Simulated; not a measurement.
**Thermal properties of Gd2O3 from its phonons**

Theory: DFT PBE, scalar-relativistic, plane waves, PAW. Plane waves to 420 eV; Γ-centred k mesh 6×6×4; Gaussian smearing of 0.02 eV. Collinear spin, site moments 6.8, 6.8, 0.0, 0.0, 0.0 μB. Phonons by linear response, acoustic sum rule imposed.

The cell, relaxed at this level:
```yaml
crystal:
  lattice:
    - [3.74098, 0.00000, 0.00000]
    - [-1.87049, 3.23979, 0.00000]
    - [0.00000, 0.00000, 5.96318]
  atoms:
    - { symbol: Gd, position: [0.66667, 0.33333, 0.75109] }
    - { symbol: Gd, position: [0.33333, 0.66667, 0.24891] }
    - { symbol: O, position: [0.00000, 0.00000, 0.00000] }
    - { symbol: O, position: [0.66667, 0.33333, 0.35474] }
    - { symbol: O, position: [0.33333, 0.66667, 0.64526] }
```

It was relaxed at this level from a Materials Project cell. The q mesh is coarse, so values between its points are rough. The open f shell has no Hubbard U here.

Force constants from linear response on a 2×2×1 q mesh, interpolated to a fine mesh.

Phonon density of states, in bins of 10 cm⁻¹:
| bin centre (cm⁻¹) | share of modes (%) |
| --- | --- |
| -5 | 0.0 |
| 5 | 0.0 |
| 15 | 0.1 |
| 25 | 0.2 |
| 35 | 0.3 |
| 45 | 0.6 |
| 55 | 1.1 |
| 65 | 1.8 |
| 75 | 2.9 |
| 85 | 2.3 |
| 95 | 4.7 |
| 105 | 8.0 |
| 115 | 3.3 |
| 125 | 2.3 |
| 135 | 3.2 |
| 145 | 2.6 |
| 155 | 1.2 |
| 165 | 1.7 |
| 175 | 1.5 |
| 185 | 1.5 |
| 195 | 1.4 |
| 205 | 1.0 |
| 215 | 2.0 |
| 225 | 2.6 |
| 235 | 3.4 |
| 245 | 2.5 |
| 255 | 1.7 |
| 265 | 1.7 |
| 275 | 3.0 |
| 285 | 0.7 |
| 295 | 0.3 |
| 305 | 0.2 |
| 315 | 1.4 |
| 325 | 1.7 |
| 335 | 1.1 |
| 345 | 1.0 |
| 355 | 1.2 |
| 365 | 2.3 |
| 375 | 2.6 |
| 385 | 2.9 |
| 395 | 2.7 |
| 405 | 1.4 |
| 415 | 0.9 |
| 425 | 0.6 |
| 435 | 0.2 |
| 445 | 0.1 |
| 455 | 4.6 |
| 465 | 1.2 |
| 475 | 0.7 |
| 485 | 0.5 |
| 495 | 0.6 |
| 505 | 2.6 |
| 515 | 2.4 |
| 525 | 1.7 |
| 535 | 1.0 |
| 545 | 1.9 |
| 555 | 1.6 |
| 565 | 1.2 |
| 575 | 0.1 |

(1) Give the zero-point energy per atom.

(2) How large are the vibrational entropy and heat capacity at 300 K?

(3) Tabulate them against temperature.

Results:

(1) 50.1 meV.

(2) S = 3.08 k_B and C_V = 2.54 k_B per atom, 85 % of the Dulong–Petit value.

(3)
```
T (K)  F_vib (meV/atom)  S (k_B/atom)  C_V (k_B/atom)
  100              47.2          0.92            1.30
  200              33.9          2.12            2.16
  300              11.3          3.08            2.54
  400             -18.6          3.84            2.72
  500             -54.5          4.46            2.81
  600             -95.2          4.98            2.87
  700            -140.0          5.42            2.90
  800            -188.4          5.81            2.92
  900            -240.0          6.16            2.94
 1000            -294.4          6.47            2.95
```

Run time: the PBE phonon run behind this took 6.1 min (wall time) on one thread of AMD EPYC 9R45 (Zen 5), with a peak memory of 1.7 GiB. Launch command: `dft run input.yaml --threads 1 --pin off --max-ram 2560MiB --backend cpu --events-out ev --progress --plain --runs-dir out`. The host was shared, so the time is rough. The program was a development build.
